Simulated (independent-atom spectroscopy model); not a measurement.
Photoelectron survey of NaErO₂

Material: NaErO₂, density 6.727 g/cm³ (from a cell in the Crystallography Open Database). Simulated survey. Each area is atoms × Dirac-Hartree-Slater cross section × dipole angular factor (unpolarised light) × TPP-2M mean free path, with flat transmission and tabulated elemental binding energies, so there are no chemical shifts. The TPP-2M gap parameter is set to 0, which shortens the paths if the solid is an insulator. At this photon energy non-dipole terms are ignored and TPP-2M is extrapolated. Listed are full shells bound by more than 14 eV, with kinetic energy above 150 eV and area above 1 % of the strongest (a doublet is listed only if both partners pass the cuts on binding and kinetic energy, and then whole if its stronger partner passes 1 %); Auger lines and the 2s levels of N, O and F are left out, and shallow levels are bands in real solids.

Conditions: photon energy 2984.3 eV, 60° between source and analyser.

Peaks as binding energy (eV) (assignment, relative intensity): 24.7 (Er 5p3/2, 2.9), 31.4 (Er 5p1/2, 1.6), 50.6 (Er 5s, 1.7), 63.5 (Na 2s, 1.3), 167.6 (Er 4d, 41.8), 320.2 (Er 4p3/2, 21.5), 366.2 (Er 4p1/2, 10.8), 449.8 (Er 4s, 8.8), 532.0 (O 1s, 13.0), 1070.8 (Na 1s, 17.9), 1409.0 (Er 3d5/2, 100.0), 1453.0 (Er 3d3/2, 69.9), 1812.0 (Er 3p3/2, 49.1), 2006.0 (Er 3p1/2, 20.1), 2206.0 (Er 3s, 12.0).

Q: How do the shares of the listed intensity compare with the atomic fractions?

A: Er: 91.3 % of the intensity, 25.0 % of the atoms; Na: 5.2 % of the intensity, 25.0 % of the atoms; O: 3.5 % of the intensity, 50.0 % of the atoms. Subshell cross sections and mean free paths differ from peak to peak.
